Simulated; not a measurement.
A first try at a phonon calculation by linear response of NbC, space group Fm-3m, using the program's Python interface.

Script `dfpt_nbc.py`:
```python
'''Zone-centre and zone-boundary phonons of NbC by linear response.'''

from dataclasses import dataclass
from pathlib import Path
import logging
import sys

import dft as az
import numpy as np
from pymatgen.core import Lattice, Structure
from pymatgen.io.ase import AseAtomsAdaptor

logging.basicConfig(stream=sys.stdout, format='%(levelname)s %(message)s')
logger = logging.getLogger('nbc')
logger.setLevel(logging.INFO)


@dataclass
class Options:
    functional: str = 'PBE'
    cutoff: int = 470
    smearing: str = 'fermi_dirac'
    smearing_width: float = 0.1
    kmesh: tuple[int, ...] = (12, 12, 12)


opts = Options()


def main() -> None:
    pmg_structure = Structure(
        Lattice([[0.0, 2.23455, 2.23455], [2.23455, 0.0, 2.23455], [2.23455, 2.23455, 0.0]]),
        ['Nb', 'C'],
        [
            [0.0, 0.0, 0.0],
            [0.5, 0.5, 0.5],
        ],
    )
    crystal = az.Crystal.from_ase(AseAtomsAdaptor.get_atoms(pmg_structure))

    job = (
        crystal.calculation()
        .functional(opts.functional)
        .pseudopotentials('paw')
        .basis(opts.cutoff)
        .occupations(opts.smearing, width=opts.smearing_width)
        .kpoints(*opts.kmesh)
        .phonons('dfpt', points=[(0, 0, 0), (0.5, 0, 0.5), (0.5, 0, 0)])
    )
    out = job.run(cores=2, threads=1, runs_dir='runs')
    ph = out.phonons

    for q in ph.qpoints:
        print('q =', np.round(q.q_frac, 3), '1/cm:', ' '.join(f'{w:.1f}' for w in q.omega_inv_cm))


if __name__ == '__main__':
    main()
```

```console
$ python dfpt_nbc.py
Traceback (most recent call last):
  File "dfpt_nbc.py", line 58, in <module>
    main()
    ~~~~^^
  File "dfpt_nbc.py", line 50, in main
    out = job.run(cores=2, threads=1, runs_dir='runs')
TypeError: Calculation.run() got an unexpected keyword argument 'cores'
$ echo $?
1
```

Find the fault and give the corrected script.

The fault: run() has no such keyword. The correction:

```diff
--- before
+++ after
@@ -49,3 +49,3 @@
     )
-    out = job.run(cores=2, threads=1, runs_dir='runs')
+    out = job.run(threads=1, runs_dir='runs')
     ph = out.phonons
```

The mended script runs so:

```console
$ python dfpt_nbc.py
q = [0. 0. 0.] 1/cm: -0.0 -0.0 0.0 528.9 528.9 528.9
q = [0.5 0.  0.5] 1/cm: 200.3 200.3 236.1 544.1 544.1 582.0
q = [0.5 0.  0. ] 1/cm: 102.1 102.1 138.2 584.7 584.7 644.3
```

Caveats:
- The cell isn't relaxed first, so the values belong to this volume.
- The starting cell is as deposited in a crystallographic database; the results hold for this polymorph, which needn't be the stable one.
- The structure is taken as given; imaginary modes can come from an unrelaxed or unstable start. Phonons of metals also depend on mesh and smearing.
- Hardware and time: 67 s on 1 thread of Arm Neoverse V1, with other jobs on the host, peak memory 0.88 GiB.

(Lines on the test bed's own set-up are left out of the output.)
